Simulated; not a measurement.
CH3Cl on a (110) slab of Ge (Fd-3m (No. 227)), 4 planes, outer planes Ge (top) and Ge (bottom), 1 a cell of 45.9 Å², relaxed and still whole (its atoms last):

```yaml
crystal:
  lattice:
    - [8.06015, 0.00000, 0.00000]
    - [0.00000, 5.69938, 0.00000]
    - [0.00000, 0.00000, 25.76121]
  atoms:
    - { symbol: Ge, position: [0.25000, 0.00000, 0.31054] }
    - { symbol: Ge, position: [0.75000, 0.00000, 0.31054] }
    - { symbol: Ge, position: [0.50000, 0.25000, 0.31054] }
    - { symbol: Ge, position: [0.00000, 0.25000, 0.31054] }
    - { symbol: Ge, position: [0.50000, 0.50000, 0.38876] }
    - { symbol: Ge, position: [0.00000, 0.50000, 0.38876] }
    - { symbol: Ge, position: [0.75000, 0.75000, 0.38876] }
    - { symbol: Ge, position: [0.25000, 0.75000, 0.38876] }
    - { symbol: Ge, position: [0.74874, 0.98888, 0.47122] }
    - { symbol: Ge, position: [0.25039, 0.98396, 0.47189] }
    - { symbol: Ge, position: [0.00089, 0.23929, 0.46649] }
    - { symbol: Ge, position: [0.49859, 0.24423, 0.46650] }
    - { symbol: Ge, position: [0.00312, 0.55617, 0.53036] }
    - { symbol: Ge, position: [0.49983, 0.56056, 0.53239] }
    - { symbol: Ge, position: [0.24752, 0.78779, 0.55982] }
    - { symbol: Ge, position: [0.75502, 0.78428, 0.55753] }
    - { symbol: C, position: [0.70297, 0.29649, 0.65400] }
    - { symbol: Cl, position: [0.49968, 0.24916, 0.62751] }
    - { symbol: H, position: [0.73561, 0.48103, 0.64793] }
    - { symbol: H, position: [0.69805, 0.25336, 0.69535] }
    - { symbol: H, position: [0.78848, 0.18025, 0.63318] }
```

All numbers below come from DFT PBE+D3(BJ), scalar-relativistic, plane waves, PAW. Plane waves to 420 eV, a k mesh through Γ of 3×4×1 on the computed 21-atom cell and Gaussian smearing (0.10 eV); no spin polarisation. A dipole correction removes the field between periodic images along c.

It binds with 0.69 eV a molecule against the clean slab and the free molecule (no zero-point or thermal terms); its shortest contact is H–Ge 2.90 Å. Take first-order desorption with no barrier to adsorption, no reaction on the face and an assumed prefactor of 10^13 s⁻¹.

Problem. How long does a molecule stay at 473 K?

Solution. τ = ν⁻¹·exp(E/k_BT) with k_BT = 0.0408 eV: E/k_BT = 16.9, so τ ≈ 2×10^-6 s. At about one hit a site a second (10⁻⁶ mbar) the coverage is near τ × 1 s⁻¹, so a layer needs roughly 4×10^-1 mbar.

Problem. Where does its peak lie in a desorption experiment heated at 1 K/s?

Solution. The peak obeys E/(k_B·T_p²) = (ν/β)·exp(−E/k_BT_p). Solving gives T_p ≈ 250 K (E/k_BT_p = 32.0). An error of 0.1 eV in E moves it by about 36 K, and larger molecules have larger prefactors, which lowers it.

Problem. Is this physisorption or chemisorption?

Solution. The tightest contact, Cl–Ge 3.03 Å, is 1.36 times the sum of covalent radii, and deformation and lateral interaction add up to -0.28 eV; about 0.02 e cross the plane between them. This is physisorption.

The clean reference is an ideal cut relaxed in this small cell. Real faces with dangling bonds reconstruct or are passivated, and a lower clean face would weaken the binding, shorten τ and lower T_p.

The molecule may also break up before it leaves, which wasn't tried.

Wall time of the runs, where recorded: PBE+D3(BJ) cell relaxation (2 atoms), 4.9 s; PBE+D3(BJ) single point (3 runs, 5 to 21 atoms), 1.9 to 13 s each; PBE+D3(BJ) relaxation (5 runs, 5 to 21 atoms), 9.3 s to 6.6 min each. They ran on 4 threads of various AMD EPYC, Arm Neoverse and Intel Xeon processors. Launch command of the longest: `dft run input.yaml --threads 4 --pin off --max-ram 12288MiB --backend cpu --events-out ev --progress --plain --runs-dir out`. The times give a sense of scale, and aren't a controlled comparison. The hosts were shared, and the program was a development build.
